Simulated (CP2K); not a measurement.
The system is SbAs.

```
Sb As
1.0
     4.39571    0.00000    0.00000
     2.51574    3.60463    0.00000
     2.51574    1.31207    3.35736
Sb As
1 1
Direct
  0.77090 0.77090 0.77090
  0.22910 0.22910 0.22910
```

The cell is a database's computed one.

Base run:

```yaml
Program: CP2K 2026.2
Functional: PBEsol
Potentials_or_basis: GTH_POTENTIALS Sb GTH-PADE-q5, As GTH-PADE-q5; DZVP-MOLOPT-SR-GTH basis
Density_cutoff: 6123 eV
k_mesh: 8 × 8 × 8
Occupations: fermi-dirac, width 0.05 eV
Spin: no spin polarisation
```

Its results: band gap on the k mesh none (metal or under the smearing width); pressure -2.7 GPa; largest force 0.009 eV/Å.

Question: The run is repeated on the same cell with these changes: potentials or basis from GTH_POTENTIALS Sb GTH-PADE-q5, As GTH-PADE-q5; DZVP-MOLOPT-SR-GTH basis to GTH_POTENTIALS Sb GTH-PBE-q5, As GTH-PBE-q5; DZVP-MOLOPT-SR-GTH basis; potentials from Sb GTH-PADE-q5 of GTH_POTENTIALS, As GTH-PADE-q5 of GTH_POTENTIALS to Sb GTH-PBE-q5 of GTH_POTENTIALS, As GTH-PBE-q5 of GTH_POTENTIALS. What comes out?

Answer: Band gap on the k mesh none (metal or under the smearing width); pressure 0.6 GPa; largest force 0.374 eV/Å.

Caveats: the potentials were made for another functional, which shifts forces and pressure; the basis of atomic orbitals isn't converged, which shifts pressures, moduli and gaps.

Time and hardware: two timed runs behind this (inputs of 2 atoms) took 18 s of wall time each, on one thread of Intel Xeon 6975P-C (Granite Rapids). Launch command: `OMP_NUM_THREADS=1 cp2k.psmp -i sbas_charges.inp -o sbas_charges.out`. The hosts were shared with other jobs.
